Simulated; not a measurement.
**NbPO5: a single-point run**

The task is a single point on NbPO5 that gives the gradients at the nuclei.

The COD cell was measured well above room temperature, so it is larger than a cold one.

Program: an electronic-structure code. Level of theory: DFT, PBE, plane-wave PAW, default files, scalar-relativistic. These are calculated values, not measurements.

## Step 1: Starting point

It takes space group P4/nmm (No. 129, tetragonal). The conventional cell has a = 6.404 Å, b = 6.404 Å, c = 4.125 Å, α = 90.00°, β = 90.00°, γ = 90.00°. Around Nb (site symmetry 4mm) lie 5 O at 1.74 to 1.98 Å. Around P (site symmetry -4m2) lie 4 O at 1.52 Å. Around O (site symmetry 4mm) lie 1 Nb at 1.74 Å. Around O (site symmetry m) lie 1 P at 1.52 Å and 1 Nb at 1.98 Å.

As a file:

```cif
data_structure
_symmetry_space_group_name_H-M 'P4/nmm:1'
_symmetry_Int_Tables_number 129
_cell_length_a 6.4038
_cell_length_b 6.4038
_cell_length_c 4.1249
_cell_angle_alpha 90.000
_cell_angle_beta 90.000
_cell_angle_gamma 90.000
_cell_volume 169.16
loop_
_atom_site_label
_atom_site_type_symbol
_atom_site_symmetry_multiplicity
_atom_site_Wyckoff_symbol
_atom_site_fract_x
_atom_site_fract_y
_atom_site_fract_z
_atom_site_occupancy
Nb1 Nb 2 c 0.50000 0.00000 0.78190 1
P1 P 2 b 0.50000 0.50000 0.50000 1
O1 O 2 c 0.50000 0.00000 0.20360 1
O2 O 8 i 0.00000 0.19460 0.28770 1
```

## Step 2: Input and run

input.yaml reads:

```yaml
crystal:
  lattice:
    - [6.4038, 0.0, 0.0]
    - [0.0, 6.4038, 0.0]
    - [0.0, 0.0, 4.1249]
  atoms:
    - { symbol: Nb, position: [0.5, 0.0, 0.7819] }
    - { symbol: Nb, position: [0.0, 0.5, 0.2181] }
    - { symbol: P, position: [0.5, 0.5, 0.5] }
    - { symbol: P, position: [0.0, 0.0, 0.5] }
    - { symbol: O, position: [0.5, 0.0, 0.2036] }
    - { symbol: O, position: [0.0, 0.5, 0.7964] }
    - { symbol: O, position: [0.0, 0.1946, 0.2877] }
    - { symbol: O, position: [0.3054, 0.5, 0.2877] }
    - { symbol: O, position: [0.0, 0.8054, 0.2877] }
    - { symbol: O, position: [0.6946, 0.5, 0.2877] }
    - { symbol: O, position: [0.5, 0.3054, 0.7123] }
    - { symbol: O, position: [0.8054, 0.0, 0.7123] }
    - { symbol: O, position: [0.5, 0.6946, 0.7123] }
    - { symbol: O, position: [0.1946, 0.0, 0.7123] }
kpoints:
  mp_grid: { grid: [3, 3, 5] }
scf:
  occupations: { method: fermi_dirac, width: 0.02 }
  max_iter: 50
hamiltonian:
  xc: pbe
  pseudopotentials: { kind: paw }
output:
  forces: true
  stress: true
  populations: true
  efg:
    quadrupole_moments_barn: { Nb: -0.32, O: -0.02558 }
    contact_densities: true
basis:
  ecutwfc: "20 eV"
```

Run with:

```
dft run input.yaml --threads 1 --pin off --max-ram 2560MiB --backend cpu --events-out ev --progress --plain --runs-dir out
```

Output:

```text
Error: inconsistent input (basis.ecutwfc, kpoints): the smallest per-k basis holds n_pw = 33 plane waves (k-point 8, counted from 0 among those solved) but the deck needs at least 49 band(s) per channel, and no run solves more bands than the smallest per-k basis has plane waves; raise basis.ecutwfc until the smallest per-k basis, which caps the automatic band count, holds at least 49 plane waves
```

Run time: 0.05 s. Hardware: 1 thread of Arm Neoverse V2, shared host; peak memory 0.07 GiB.

## Step 3: Reading the log

The run ended at the input check. The line that matters: «inconsistent input (basis.ecutwfc, kpoints): the smallest per-k basis holds n_pw = 33 plane waves (k-point 8, counted from 0 among those solved) but the deck needs at least 49 band(s) per channel ...»

Look at the input: basis.ecutwfc is 20 eV. The basis cutoff is far too low: the plane waves can't represent the orbitals near the cores. At this value the smallest basis holds 33 plane waves, fewer than the 49 bands to be solved.

Remedy: delete basis.ecutwfc (the default then holds).

## Step 4: Second try

Besides the cure, the input differs in scf.max_iter, output requests.

Edit input.yaml of step 2 so:

```diff
@@ -24,3 +24,2 @@
   occupations: { method: fermi_dirac, width: 0.02 }
-  max_iter: 50
 hamiltonian:
@@ -35,3 +34,5 @@
     contact_densities: true
-basis:
-  ecutwfc: "20 eV"
+  write_density: true
+  write_potential: true
+  elf: true
+  volumetric_format: npy
```

Run with:

```
dft run input.yaml --threads 1 --pin off --max-ram 2560MiB --backend cpu --events-out ev --progress --plain --runs-dir out
```

Excerpt of the output:

```text
[...]
Basis set: ecut = 420 eV, 3321 PW (Γ), exchange–correlation on 90×90×60 points (8 copies of the dense FFT grid, shifted against one another)
[...]
k-points: 9 of 45
[...]
SCF iter   1: F=—  HF=-16299.925933 eV  |F-HF|=—  |Δ(HF+E_count)|=         —  Δρ=2.12e-3  dr2=3.74e-3  ethr=1.77e-3  ⟨swp⟩=7.3  Hψ=2700  notcnv=0  defer=13
preconditioner: auto → Resta (q_TF=auto, 2.482 Å⁻¹)  ε∞=4.4  [insulator: Δε(μ)=3.472 eV  Ē_g=13.799 eV  σ=0.020 eV  W_gap=1.00  n_scr=38 (ndim 8)  ℏωp=25.5 eV  f_vac=0.075  D(μ)=0.00/eV (n_scr^D=0)  ε∞_Penn≈4.4]
SCF iter   2: F=—  HF=-16299.929531 eV  |F-HF|=—  |Δ(HF+E_count)|=   3.60e-3  Δρ=1.27e-3  dr2=1.46e-3  ethr=3.90e-6  ⟨swp⟩=3.0  Hψ=1265  notcnv=0  defer=65
[...]
SCF iter   7: F=—  HF=-16299.930621 eV  |F-HF|=—  |Δ(HF+E_count)|=   5.05e-7  Δρ=1.17e-5  dr2=3.22e-7  ethr=7.11e-10  ⟨swp⟩=2.1  Hψ=856  notcnv=0  defer=65
SCF iter   8: F=-16299.930621 eV  HF=-16299.930621 eV  |F-HF|=3.05e-8  |Δ(HF+E_count)|=   2.87e-8  Δρ=4.11e-6  dr2=4.94e-8  ethr=1.04e-10  ⟨swp⟩=17.3  Hψ=4726  notcnv=0
[...]
SCF converged after 8 iterations
Free energy (F): -16299.930621 eV
[...]
E sigma→0 (E₀):  -16299.930621 eV
Fermi energy:    7.416042 eV
[...]
  P = ⅓ Tr σ = 8.6120 GPa (86.120 kbar)
[...]
```

It took 14 s on 1 thread of Arm Neoverse V2, shared host; peak memory 0.48 GiB.

Like atoms gathered into sites:

```tsv
site	atoms	first shell	V_zz (10²¹ V/m²)	η	C_Q (MHz)
Nb	1, 2	5 O at 1.74–1.98 Å	1.97	0.00	-15.3 (⁹³Nb)
P	3, 4	4 O at 1.52 Å	1.26	0.00	–
O5	5, 6	1 Nb at 1.74 Å; also 1 Nb at 2.39 Å	-0.67	0.00	0.416 (¹⁷O)
O7	7, 8, 9, 10, …	1 P at 1.52 Å, 1 Nb at 1.98 Å, angle 153°	9.62	0.01	-5.95 (¹⁷O)
```

V_zz is the principal component of the electric field gradient with the largest magnitude, η = (V_xx − V_yy)/V_zz and C_Q = eQV_zz/h. Nuclear quadrupole moments: year-2017 set (Pyykkö). A dash under C_Q marks elements without a common quadrupolar isotope.

## Step 5: Summary of results

| quantity | value |
| --- | --- |
| first try | refused |
| cause | cutoff far too low |
| second try | converged, 8 SCF cycles |
| energy (zero set by the potentials) | -16299.9306 eV |
| pressure | 8.61 GPa |
| gap on the mesh | 3.48 eV |
| largest force | 0.857 eV/Å |
| largest V_zz in size | 9.62 × 10²¹ V/m² at O7 |

The mended input goes through in 8 SCF cycles. The largest force in the second run is 0.857 eV/Å, so the atoms are not at their relaxed places.

The gaps are Kohn-Sham values of a semilocal functional, not quasiparticle or optical gaps. Such gaps usually fall short of the measured ones.
